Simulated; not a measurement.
K₃B₆BrO₁₀ — O-17 NMR of the central transition

Cell: a measured structure from the Crystallography Open Database (COD), atoms as given.

Space group R3m:H (No. 160); a = 10.1153, c = 8.8592 Å, γ = 120.00°.

| site | Wyckoff | site symmetry | x | y | z |
| --- | --- | --- | --- | --- | --- |
| K | 9b | .m | 0.8469 | 0.1531 | 0.2095 |
| B4 | 9b | .m | 0.0878 | 0.9122 | 0.5367 |
| B7 | 9b | .m | 0.2989 | 0.1495 | 0.6535 |
| Br | 3a | 3m | 0.0000 | 0.0000 | 0.9885 |
| O11 | 18c | 1 | 0.2328 | 0.9998 | 0.6184 |
| O17 | 9b | .m | 0.1115 | 0.8885 | 0.3832 |
| O20 | 3a | 3m | 0.0000 | 0.0000 | 0.5435 |

One atom of each set is listed; the run and its k-mesh use a cell of 20 atoms with edges of 6.54, 6.54, 6.54 Å.

The numbers come from a DFT calculation (PBE, plane waves and PAW, scalar-relativistic, 420 eV cutoff, Γ-centred 4×4×4 k-points, Fermi–Dirac smearing 0.02 eV).

O-17 has I = 5/2 and Q = -25.58 mb (Pyykkö 2018); at 23.5 T its Larmor frequency is ν₀ = 135.7 MHz. Only the quadrupole interaction is simulated: positions count from each site's isotropic chemical shift, and J coupling is left out, as are shift anisotropy and dipolar coupling, which fast spinning averages.

(1) Give C_Q, η, the quadrupolar product P_Q = |C_Q|(1 + η²/3)^½, the second-order isotropic shift and the breadth of the pattern (fast magic-angle spinning) for each O site.

Results:

(1) 

```csv
site,first shell,C_Q (MHz),η,P_Q (MHz),δ_QIS (ppm),breadth (kHz)
O11,"2 B at 1.35–1.47 Å, angle 125°; also 2 K at 2.79–2.80 Å",-5.09,0.12,5.10,-8.49,2.55
O17,"2 B at 1.39–1.42 Å, angle 131°; also 2 K at 2.85 Å",-6.51,0.82,7.20,-16.9,5.18
O20,3 B at 1.54 Å,8.52,0.00,8.52,-23.6,6.88
```

δ_QIS = −(ν_Q²/30ν₀²)[I(I+1) − 3/4](1 + η²/3) × 10⁶ ppm with ν_Q = 3|C_Q|/[2I(2I−1)]; it falls as 1/B₀² in ppm, and the breadth as 1/B₀ in kHz.

An axis of threefold or higher order runs through O20, so V_zz lies along it and η is zero. At O11 V_zz runs parallel to the line that joins its two neighbours (within 2°).

The largest force is 0.8 eV/Å, so the atoms aren't at the calculated equilibrium and relaxing them would move these values.

Run time: the run behind this (20 atoms in its input) took 35 s of wall time on one thread of Arm Neoverse V2. The command was `dft run input.yaml --threads 1 --pin off --max-ram 2560MiB --backend cpu --events-out ev --progress --plain --runs-dir out`. The host was shared, so the time is rough. The program was a development build.
